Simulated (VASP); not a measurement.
Runs of VASP 6.6.1 on RbBi2. The structure is cubic, space group Fd-3m (No. 227). The conventional cell has a = 9.515 Å, b = 9.515 Å, c = 9.515 Å, α = 90.00°, β = 90.00°, γ = 90.00°. Around Rb (site symmetry -43m) lie 12 Bi at 3.94 Å and 4 Rb at 4.12 Å. Bi (site symmetry -3m) has 6 Bi at 3.36 Å as nearest neighbours. The cell is a database's computed one.

```csv
task,level,potentials or basis,spin,cell,cutoff (eV),pressure (GPa)
band structure,r2SCAN,"VASP PAW PBE potentials, release 64 (Rb_sv, Bi_d)",off,"Fd-3m, 35.89 Å³/atom",520,(a)
relaxation of cell and atoms,PBEsol,"VASP PAW PBE potentials, release 64 (Rb_sv, Bi_d)",off,relaxed,600,0.0
band structure,PBEsol,"VASP PAW PBE potentials, release 64 (Rb_sv, Bi_d)","SOC, no magnetisation","Fd-3m, 35.89 Å³/atom",520,0.4
band structure,LDA,"VASP PAW LDA potentials, release 64 (Rb_sv, Bi_d)",off,"Fd-3m, 35.89 Å³/atom",520,-1.2
band structure,PBEsol,"VASP PAW PBE potentials, release 64 (Rb_sv, Bi_d)",off,"Fd-3m, 35.89 Å³/atom",520,0.0
```

Alike in all rows: k mesh 8 × 8 × 8; smearing methfessel-paxton 0.1 eV.

Problem. Estimate the missing entries.

Solution. (a) 1.2.

Caveats: the PAW data sets were made with another functional, which shifts forces and pressure a little (some runs).

Time and hardware: 5 timed runs behind this (inputs of 6 atoms) took 3.5 to 48 min of wall time each (median 8.4 min), on 4 MPI ranks of Intel Xeon Platinum 8259CL (Skylake/Cascade Lake). Of these: PBEsol cell relaxation, 3.5 min; PBEsol band structure with spin-orbit coupling, 48 min. The times give a sense of scale, and aren't a controlled comparison. The hosts were shared with other jobs, which can slow a run.
